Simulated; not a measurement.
## MnAlRh2: which magnetic state is lowest?

Theory: DFT r2SCAN, scalar-relativistic, plane waves, PAW.

```yaml
crystal:
  lattice:
    - [3.03015, 0.00000, 0.00000]
    - [0.00000, 3.03015, 0.00000]
    - [0.00000, 0.00000, 6.08595]
  atoms:
    - { symbol: Mn, position: [0.00000, 0.00000, 0.50000] }
    - { symbol: Al, position: [0.00000, 0.00000, 0.00000] }
    - { symbol: Rh, position: [0.50000, 0.50000, 0.24207] }
    - { symbol: Rh, position: [0.50000, 0.50000, 0.75793] }
```

```
plane-wave cutoff                               : 500 eV
Γ-centred k-mesh                                : 14×14×8
occupation rule                                 : Gaussian smearing, 0.1 eV
list of starting moments (μB, in atom order)    : 4 0 1 1
check for lower electronic states after the SCF : off
```

All runs keep this geometry, which isn't relaxed for the lowest state (largest force there 0.199 eV/Å, pressure -4.3 GPa) and needn't be a stable compound; relaxing each order would shift the differences by some 70 meV/atom, going by the pressures and a bulk modulus of about 150 GPa. r2SCAN tends to overstate moments in metals, so a weak moment here may be absent in the real material. Site moments are spin moments in atom-centred spheres that scale with the neighbour distance. The states are those that the runs reached from these starts; a lower one can exist. No antiferromagnetic start is among these.

Task: Order the starts by the energy of the state that they reach, lowest first.
A. ferromagnetic
B. no spin

Result: A (0.00 meV/atom), B (688 meV/atom).

```
        start ends energy above lowest (meV/atom) site moments (μB) gap on mesh (eV) P (GPa)
      no spin non-magnetic                             688           none over 0.05             metal    -16.1
ferromagnetic ferromagnetic                            0.00  Mn +3.96, Rh +0.36 (×2) metal     -4.3
```

Cost: 2 runs of about 4.3 core-minutes in all, on Arm Neoverse V1 (shared hosts).